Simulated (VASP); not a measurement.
# Bi8Te3Se8 (a cell with a defect) in VASP: further runs, part 2 of 2

VASP 6.6.1.

## Step 4: Single point, PBE

File INCAR:

```
PREC = Accurate ; ENCUT = 520
EDIFF = 1E-6 ; ISMEAR = -1
SIGMA = 0.05 ; LREAL = Auto
LASPH = T ; NELM = 100
ALGO = Fast ; ISIF = 2
LWAVE = F ; LCHARG = F
GGA = PE ; NBANDS = 108
```

File KPOINTS:

```
Automatic mesh
0
Gamma
  2 2 2
```

File POSCAR:

```
Bi8Te3Se8
1.0
    8.4139566700     -0.0000005800     -0.0000001400
   -4.2069778400      7.2867005100      0.0000000700
   -2.1034889200      1.2144501800      9.7679960400
Bi Se Te
8 8 3
Direct
    0.2025955290      0.2973232482      0.2134148088
    0.3059506297      0.1937792646      0.7895916417
    0.2182113839      0.8061201408      0.2081568180
    0.3058178233      0.7171710648      0.7906289029
    0.6938986540      0.2818894201      0.2083441751
    0.7819972979      0.1937747532      0.7907725458
    0.6942260695      0.8057137851      0.2095675543
    0.7974839834      0.7024500432      0.7856356648
    0.1078786641      0.3912196776      0.6521374458
    0.3961541526      0.1036313673      0.3709180505
    0.1045995118      0.8949414774      0.6273666499
    0.3952732396      0.6043887828      0.3717099186
    0.6046916686      0.3952066817      0.6273181348
    0.8954387897      0.1044730393      0.3717359326
    0.6037790411      0.8959776787      0.6281808466
    0.8920910723      0.6080583631      0.3467613079
    0.0000002952      0.4998319353     -0.0004789145
    0.9999960426     -0.0001410971     -0.0004687615
    0.5000427713      0.4997445395     -0.0004763480
```

Potentials or basis: VASP PAW PBE potentials, release 64 (Bi_d, Se, Te).

Run with:

```bash
$ cat potpaw_PBE.64/Bi_d/POTCAR potpaw_PBE.64/Se/POTCAR potpaw_PBE.64/Te/POTCAR > POTCAR
$ mpirun -np 1 vasp_std > vasp.out
```

OUTCAR:

```text
PREC = Accurate
   ENCUT = 520
   EDIFF = 1E-6
   ISMEAR = -1
   LREAL = Auto
   LASPH = T
   NELM = 100
   ISIF = 2
   GGA = PE

 ion  position               nearest neighbor table
   1  0.203  0.297  0.213-  12 2.88  14 2.88  10 2.88  19 3.20  18 3.20  17 3.21
   2  0.306  0.194  0.790-  13 2.86  11 2.86   9 2.88  19 3.22  18 3.22
   3  0.218  0.806  0.208-  10 2.85  12 2.85  16 2.88  17 3.22  18 3.22
   4  0.306  0.717  0.791-  15 2.85  11 2.85   9 2.88  17 3.21  19 3.22
   5  0.694  0.282  0.208-  10 2.85  14 2.85  16 2.88  17 3.22  19 3.22
   6  0.782  0.194  0.791-  15 2.85  13 2.85   9 2.88  17 3.22  18 3.22
[... 1097 lines left out ...]
  Total        5.8333105      5.6200670      7.6515263     -0.2065530     -0.0835504      0.1338087
  in kB       15.6059074     15.0354153     20.4701963     -0.5525931     -0.2235232      0.3579795
  external PRESSURE =      17.0371730 kB  Pullay stress =       0.0000000 kB

 VOLUME and BASIS-vectors are now :
 -----------------------------------------------------------------------------
  energy-cutoff  :      520.00
  volume of cell :      598.88
      direct lattice vectors                 reciprocal lattice vectors
     8.413956670 -0.000000580 -0.000000140     0.118850154  0.068618157  0.017062522
    -4.206977840  7.286700510  0.000000070     0.000000009  0.137236331 -0.017062524
    -2.103488920  1.214450180  9.767996040     0.000000002 -0.000000000  0.102375144

 POSITION                                       TOTAL-FORCE (eV/Angst)
 -----------------------------------------------------------------------------------
      0.00488      2.42569      2.08463        -0.004574      0.002906     -0.000522
      0.09813      2.37093      7.71273        -0.001072     -0.001460      0.014290
     -1.99316      6.12675      2.03327         0.000160      0.003447     -0.005104
     -2.10706      6.18599      7.72286         0.001960      0.001178     -0.003064
      4.21428      2.30707      2.03510        -0.001388     -0.004131     -0.007872
      4.10110      2.37233      7.72426        -0.002294     -0.007689      0.007210
[... 11 lines left out ...]
      2.10504      8.49955      9.76342         0.002485     -0.002146      0.000119
      0.00244      4.85536      9.76334         0.000473     -0.000648      0.000627
 -----------------------------------------------------------------------------------
    total drift:                                0.005815     -0.000163     -0.018723

  FREE ENERGIE OF THE ION-ELECTRON SYSTEM (eV)
  ---------------------------------------------------
  free  energy   TOTEN  =       -72.9243337865 eV

  energy  without entropy=      -72.8764994780  energy(sigma->0) =      -72.90041663
```

OSZICAR:

```text
N       E                     dE             d eps       ncg     rms          rms(c)
DAV:   1     0.208116282834E+04    0.20812E+04   -0.85088E+04  1728   0.175E+03
DAV:   2     0.243514360376E+03   -0.18376E+04   -0.17950E+04  1824   0.465E+02
DAV:   3    -0.520356679964E+02   -0.29555E+03   -0.28539E+03  2084   0.202E+02
DAV:   4    -0.742713691104E+02   -0.22236E+02   -0.21791E+02  1944   0.528E+01
DAV:   5    -0.754975134518E+02   -0.12261E+01   -0.12159E+01  2472   0.116E+01    0.108E+01
RMM:   6    -0.728411052439E+02    0.26564E+01   -0.67776E+00  2094   0.534E+00    0.661E+00
RMM:   7    -0.729378455411E+02   -0.96740E-01   -0.21380E+00  2486   0.296E+00    0.372E+00
RMM:   8    -0.729432451462E+02   -0.53996E-02   -0.35799E-01  2165   0.179E+00    0.832E-01
RMM:   9    -0.729210427085E+02    0.22202E-01   -0.87307E-02  2194   0.113E+00    0.178E-01
RMM:  10    -0.729245012013E+02   -0.34585E-02   -0.40459E-02  2828   0.592E-01    0.159E-01
RMM:  11    -0.729241943518E+02    0.30685E-03   -0.43600E-03  2597   0.195E-01    0.734E-02
RMM:  12    -0.729243098658E+02   -0.11551E-03   -0.12601E-03  2955   0.960E-02    0.213E-02
RMM:  13    -0.729243302178E+02   -0.20352E-04   -0.21454E-04  2853   0.366E-02    0.107E-02
RMM:  14    -0.729243324204E+02   -0.22027E-05   -0.50193E-05  2451   0.160E-02    0.452E-03
RMM:  15    -0.729243338253E+02   -0.14049E-05   -0.11417E-05  1955   0.889E-03    0.187E-03
RMM:  16    -0.729243337865E+02    0.38784E-07   -0.24523E-06  1309   0.443E-03
   1 F= -.72924334E+02 E0= -.72900417E+02  d E =-.478343E-01
```

stdout:

```text
POSCAR found type information on POSCAR BiSeTe
 POSCAR found :  3 types and      19 ions
 scaLAPACK will be used
 LDA part: xc-table for (Slater+PW92), standard interpolation
 POSCAR, INCAR and KPOINTS ok, starting setup
 FFT: planning ... GRIDC
 FFT: planning ... GRID_SOFT
 FFT: planning ... GRID
 WAVECAR not read
 entering main loop
```

Wall time 14 min (1 thread of Intel Xeon Platinum 8259CL at 2.50GHz (Skylake/Cascade Lake), shared host); peak memory 0.87 GiB.

What came out:

* Free energy: -72.9243 eV
* Pressure: 1.7 GPa
* Largest force: 0.015 eV/Å
* Band gap on the k mesh: none (metal or under the smearing width)

Forces on the atoms (eV/Å):
```
Bi  -0.005  0.003 -0.001
Bi  -0.001 -0.001  0.014
Bi   0.000  0.003 -0.005
Bi   0.002  0.001 -0.003
Bi  -0.001 -0.004 -0.008
Bi  -0.002 -0.008  0.007
Bi   0.004 -0.002 -0.013
Bi  -0.008  0.003  0.001
Se   0.002  0.006 -0.004
Se  -0.005  0.003  0.004
Se   0.002 -0.003 -0.006
Se  -0.006  0.006  0.012
Se   0.006 -0.002 -0.004
Se  -0.007  0.007  0.011
Se   0.009 -0.004 -0.009
Se   0.006 -0.003  0.001
Te   0.001 -0.002  0.001
Te   0.002 -0.002  0.000
Te   0.000 -0.001  0.001
```

Stress tensor (GPa, compression positive):
```
 1.56 -0.06  0.04
-0.06  1.50 -0.02
 0.04 -0.02  2.05
```

Levels at points of the mesh, in eV from the Fermi level:
```tsv
k point	band 89	band 90	band 91	band 92	band 93	band 94	band 95	band 96	band 97	band 98
(0.00, 0.00, 0.00)	-1.19	-1.13	-0.99	-0.90	-0.51	0.02	0.40	0.60	0.88	1.01
(0.50, 0.00, 0.00)	-1.22	-1.14	-0.99	-0.90	-0.12	0.37	0.88	1.03	1.19	1.29
(0.00, 0.50, 0.00)	-1.22	-1.14	-0.99	-0.91	-0.12	0.37	0.88	1.03	1.19	1.29
(0.50, 0.50, 0.00)	-1.33	-1.27	-1.22	-0.84	0.06	0.10	0.98	1.02	1.16	1.34
(0.00, 0.00, 0.50)	-1.31	-1.20	-1.13	-1.06	-0.37	-0.04	0.53	0.91	1.04	1.21
(0.50, 0.00, 0.50)	-1.21	-1.16	-1.14	-0.94	-0.08	0.21	0.87	0.93	1.13	1.35
(0.00, 0.50, 0.50)	-1.21	-1.16	-1.14	-0.94	-0.09	0.21	0.87	0.93	1.13	1.35
(0.50, 0.50, 0.50)	-1.09	-1.05	-0.91	-0.69	-0.37	0.55	0.76	1.00	1.19	1.23
```

Caveat: the k mesh is coarse (spacing up to 0.43 Å⁻¹), so the values aren't converged; spin-orbit coupling is left out, which moves the levels of the heavy elements.
